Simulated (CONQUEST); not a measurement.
Runs of CONQUEST 1.3 on ZnO (zincite). All rows change the cell; the cell of one of them follows. It takes space group P6_3mc (No. 186, hexagonal). Conventional cell: a = 3.160 Å, b = 3.160 Å, c = 5.063 Å, α = 90.00°, β = 90.00°, γ = 120.00°. Zn (site symmetry 3m) is surrounded by 4 O at 1.92 Å. Around O (site symmetry 3m) lie 4 Zn at 1.92 Å. 

```tsv
task	level	potentials or basis	cell	k mesh	smearing	SCF tolerance	optimiser	max steps of the ions	other keys	gap on the mesh (eV)	pressure (GPa)	largest force (eV/Å)
density of states	SOGGA	PseudoDojo NC PBEsol, DZP, grid cutoff 150 Ha	volume scaled by 0.92	6 × 4 × 4	fermi-dirac 0.027 eV	1e-06	-	-	-	0.90	-	-
single point	revPBE	PseudoDojo NC PBE, DZ, grid cutoff 120 Ha	volume scaled by 1.04	7 × 4 × 4	methfessel-paxton of order 2 0.2 eV	1e-06	-	-	-	(a)	-0.9	0.08
single point	LDA	PseudoDojo NC LDA, DZP, grid cutoff 250 Ha	edges of the box strained at random at fixed volume	8 × 5 × 5	methfessel-paxton of order 2 0.2 eV	1e-06	-	-	SC.MaxPulay = 12; SC.AbsResidual = T; SC.LinearMixingFactor = 0.7	0.77	-2.8	0.33
relaxation of the atoms	PBEsol	PseudoDojo NC PBEsol, SZP, multi-site functions of range 6.5 bohr, grid cutoff 120 Ha	atoms relaxed from: edges of the box strained at random at fixed volume	5 × 4 × 3	fermi-dirac 0.1 eV	1e-07	sqnm	30	-	0.78	4.4	0.02
```

Alike in all rows: no spin polarisation.

Task: Estimate the missing entries.

Result: (a) 0.82.

Caveats: the basis of atomic orbitals isn't converged, which shifts pressures, moduli and gaps; the potentials were made for another functional, which shifts forces and pressure (some runs); the atomic basis is small (some runs); an odd mesh through Γ misses points on the zone boundary, where band edges often lie (some runs); the box holds several primitive cells, so bands are folded and the points are those of the box's own zone (some runs); multi-site functions contract the basis, which raises the energy a little and makes forces and stress less exact (some runs).

Time and hardware: 4 timed runs behind this took 46 s to 4.9 min of wall time each, on one thread of Intel Xeon Platinum 8488C (Sapphire Rapids). Among them: revPBE single point, 46 s; LDA single point, 2.1 min; PBEsol relaxation, 4.9 min. Launch command of the longest: `OMP_NUM_THREADS=1 Conquest`. Each time covers all that its run computed. The hosts were shared with other jobs, which can slow a run.
